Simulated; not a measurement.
The system is BiPt.

```xyz
4
Lattice="4.3150 0.0000 0.0000 -2.1575 3.7369 0.0000 0.0000 0.0000 5.4900" Properties=species:S:1:pos:R:3 pbc="T T T"
Bi    2.1575    1.2456    4.1175
Bi    0.0000    2.4913    1.3725
Pt    0.0000    0.0000    2.7450
Pt    0.0000    0.0000    0.0000
```

```yaml
Program: an electronic-structure code
Task: relaxation of cell and atoms
Functional: PBEsol
Potentials_or_basis: built-in PAW
Cutoff: "420 eV (not typed: the program's choice for these potentials)"
k_mesh: 7 × 7 × 5
Occupations: fermi-dirac, width 0.05 eV
Spin: no spin polarisation
```

At the start: volume 22.13 Å³/atom.

**Question.** Where does the relaxation end?

**Answer.** It ends after 4 steps and the volume is 22.59 Å³/atom (+2.1 %); space group P6_3/mmc (No. 194, to 0.05 Å).

The path:
```tsv
step	energy change (eV)	largest force (eV/Å)	volume (Å³)
1	0.0000	0.0000	88.52
2	-0.0146	0.0000	90.54
3	-0.0148	0.0000	90.37
4	-0.0153	0.0000	90.37
```

Final structure:
```
CELL_PARAMETERS angstrom
4.35382 0.00000 0.00000
-2.17691 3.77052 0.00000
0.00000 0.00000 5.50469
ATOMIC_POSITIONS crystal
Bi 0.66667 0.33333 0.75000
Bi 0.33333 0.66667 0.25000
Pt 0.00000 0.00000 0.50000
Pt 0.00000 0.00000 0.00000
```

Caveat: the plane-wave basis is chosen anew once the cell has moved, so the energies of steps on either side of that aren't comparable; the PAW data sets come from PBE, with cores solved anew for the run's functional, which leaves a small shift of forces and pressure.

Cost: a run of the PBEsol cell relaxation behind this (4 atoms in its input) needed 27 s (wall time) on one thread of Intel Xeon at 2.3 GHz, with a peak memory of 0.42 GiB. The command was `dft run input.yaml --threads 1 --pin off --max-ram 3584MiB --backend cpu --events-out ev --progress --plain --runs-dir out`. The host was shared, so the time is rough. The program was a development build.
